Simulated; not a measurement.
**Zone-centre phonons of Ni3Ge: input and output**

Theory: DFT PBE, scalar-relativistic, plane waves, PAW.

Launched with:
```bash
dft run input.yaml --threads 2 --pin off --max-ram 7168MiB --backend cpu --events-out ev --progress --plain --runs-dir out
```

Input (bare energies are in eV):
```yaml
crystal:
  lattice:
    - [3.580432651, 0.0, 0.0]
    - [0.0, 3.580432651, 0.0]
    - [0.0, 0.0, 3.580432651]
  atoms:
    - { symbol: Ni, position: [0.5, 0.0, 0.5] }
    - { symbol: Ni, position: [0.0, 0.5, 0.5] }
    - { symbol: Ni, position: [0.5, 0.5, 0.0] }
    - { symbol: Ge, position: [0.0, 0.0, 0.0] }
basis:
  ecutwfc: 420
kpoints:
  mp_grid: { grid: [12, 12, 12] }
hamiltonian:
  xc: pbe
scf:
  occupations: { method: fermi_dirac, width: 0.15 }
output:
  eigenvalues: true
phonons:
  method: dfpt
  eigenvectors: true
```

The end of the output:
```
--- Phonons (Γ-DFPT): 3 representative perturbations + reference, on 343 of 1728 k-points (Σ response iterations 11) ---
  k mesh reduced under 8 symmetry operations, with k and −k counted as one. Each operation leaves every solved displacement unchanged or reverses it
  ASR residual: 4.813e-4 → 0.000e0 eV/Å²; symmetrization residual: 1.116e-5 eV/Å²
  ASR residual per site (eV/Å²): 4.81e-4 4.81e-4 4.81e-4 8.01e-6
  Γ frequencies (cm⁻¹): 0.00 0.00 0.00 161.03 161.03 161.03 180.36 180.36 180.36 278.42 278.42 278.42
  non-analytic LO–TO correction: not included (Born effective charges unavailable; polar crystals: no LO–TO splitting at Γ)
```

Time: 66 s on 2 threads of Intel(R) Xeon(R) 6975P-C (Granite Rapids), on a shared host, peak memory 2.3 GiB.

In a metal, frequencies and elastic constants depend on the k mesh and the smearing, soft modes and shear constants most. Spin polarisation was left out, and a magnetic state may lie lower.